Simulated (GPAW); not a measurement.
Here is a GPAW 26.7.0 calculation.

Contents of run.py:

```python
from ase import Atoms
from ase.eos import EquationOfState
from ase.io import Trajectory
from ase.units import GPa
from ase.parallel import parprint
from gpaw import GPAW, PW

atoms = Atoms(['Ni', 'Ni', 'Ti', 'Ti'],
              cell=[[2.8837, 0.0, 0.0],
                    [0.0, 4.1062, 0.0],
                    [-0.6445746915, 0.0, 4.6226773873]],
              scaled_positions=[[0.0387, 0.75, 0.1748],
                                [0.9613, 0.25, 0.8252],
                                [0.5887, 0.25, 0.2816],
                                [0.4113, 0.75, 0.7184]],
              pbc=True)
atoms.set_initial_magnetic_moments([1.0, 1.0, 1.0, 1.0])

traj = Trajectory('eos.traj', 'w')
volumes, energies = [], []
for x in [0.94, 0.96, 0.98, 1.0, 1.02, 1.04, 1.06]:
    a = atoms.copy()
    a.set_cell(atoms.cell * x**(1 / 3), scale_atoms=True)
    calc = GPAW(mode=PW(600),
                xc='MGGA_X_R2SCAN+MGGA_C_R2SCAN',
                kpts={'size': (6, 4, 4), 'gamma': True},
                occupations={'name': 'fermi-dirac', 'width': 0.05},
                nbands=49,
                convergence={'density': 1e-05, 'energy': 1e-05},
                maxiter=150,
                txt=f'eos-{x:.2f}.txt')
    a.calc = calc
    energies.append(a.get_potential_energy(force_consistent=True))
    volumes.append(a.get_volume())
    p = -a.get_stress()[:3].mean() / GPa
    calc.write(f'eos-{x:.2f}.gpw')
    traj.write(a)
    parprint(f'{x:.2f} {volumes[-1]:10.4f} A^3 {energies[-1]:14.6f} eV {p:9.3f} GPa', flush=True)

v0, e0, B = EquationOfState(volumes, energies, eos='birchmurnaghan').fit()
parprint(f'V0 = {v0:.4f} A^3, E0 = {e0:.6f} eV, B0 = {B / GPa:.2f} GPa')
```

Potentials or basis: GPAW PAW data sets (gpaw-data 1.2.1), pw.

Run with:

```console
$ OMP_NUM_THREADS=1 mpirun -n 4 gpaw python run.py
```

Predict the bulk modulus at fixed shape and positions.

176 GPa (rough).

Predict the equilibrium volume.

13.53 Å³/atom (rough: see the caveat).

Energy against volume, from the lowest point:
| volume (Å³/atom) | energy (meV/atom) |
| --- | --- |
| 12.863 | 19.24 |
| 13.137 | 6.04 |
| 13.411 | 0.00 |
| 13.684 | 0.33 |
| 13.958 | 6.44 |
| 14.232 | 17.62 |
| 14.505 | 33.47 |

Caveat: the k mesh is coarse (spacing up to 0.38 Å⁻¹), so the values aren't converged; the stock nickel data set gives pressures a few GPa off other programs; the cell was scaled at fixed shape and fractional positions, which overstates the stiffness of a crystal with free parameters, most of all of layers and chains; the PAW data sets were made with another functional, which shifts forces and pressure a little.

The r2SCAN equation of state behind this (4 atoms in its input) needed 26 min (wall time) on 4 MPI ranks of Intel Xeon Platinum 8375C (Ice Lake). The host was shared with other jobs.
